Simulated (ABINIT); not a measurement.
The system is HfS2.

```xyz
3
Lattice="3.6397 0.0000 0.0000 -1.8198 3.1520 0.0000 0.0000 0.0000 6.0556" Properties=species:S:1:pos:R:3 pbc="T T T"
Hf    0.0000    0.0000    0.0000
S     0.0000    2.1014    1.4294
S     1.8198    1.0507    4.6262
```

The cell is a database's computed one.

```yaml
Program: ABINIT 10.8.3 (patched build)
Task: relaxation of cell and atoms
Functional: PBEsol
Potentials_or_basis: PseudoDojo NC SR PBEsol v0.4.1 standard
Cutoff: 789 eV
k_mesh: 6 × 6 × 4
Occupations: fermi-dirac, width 0.05 eV
Spin: no spin polarisation
```

At the start: pressure -1.6 GPa; volume 23.16 Å³/atom.

Problem. How do energy, volume and symmetry change on relaxing?

Solution. Over 14 steps the energy falls by 3.6 meV/atom and the volume is 22.21 Å³/atom (-4.1 %); space group P-3m1 (No. 164, to 0.05 Å).

The path:
```
step  energy change (eV)  largest force (eV/Å)  pressure (GPa)  volume (Å³)
   1              0.0000                0.0505           -1.56        69.47
   2             -0.0033                0.0072           -1.07        69.14
   3             -0.0072                0.1334            0.12        68.32
   4             -0.0078                0.1253            0.17        68.24
   5             -0.0094                0.0323            0.06        68.02
   6             -0.0094                0.0189           -0.02        68.05
   7             -0.0095                0.0100           -0.09        68.07
   8             -0.0095                0.0015           -0.17        68.05
   9             -0.0097                0.0196           -0.29        67.95
  10             -0.0101                0.0391           -0.41        67.62
  11             -0.0105                0.0441           -0.38        67.04
  12             -0.0107                0.0257           -0.19        66.67
  13             -0.0108                0.0040           -0.02        66.60
  14             -0.0108                0.0001            0.00        66.62
```

Final structure:
```cif
data_structure
_symmetry_space_group_name_H-M 'P 1'
_symmetry_Int_Tables_number 1
_cell_length_a 3.5975
_cell_length_b 3.5975
_cell_length_c 5.9435
_cell_angle_alpha 90.000
_cell_angle_beta 90.000
_cell_angle_gamma 120.000
_cell_volume 66.62
loop_
_atom_site_label
_atom_site_type_symbol
_atom_site_fract_x
_atom_site_fract_y
_atom_site_fract_z
_atom_site_occupancy
Hf1 Hf 0.00000 0.00000 0.00000 1
S1 S 0.33333 0.66667 0.24294 1
S2 S 0.66667 0.33333 0.75706 1
```

Caveat: this functional lacks dispersion, which binds the layers, so the pressure and a relaxed spacing across them are unreliable.

The PBEsol cell relaxation behind this (3 atoms in its input) took 3.2 min on 4 MPI ranks of Arm Neoverse V2. Launch command: `mpirun --bind-to none -np 4 abinit run.abi > log 2>&1`. The host was shared, so the time is rough.
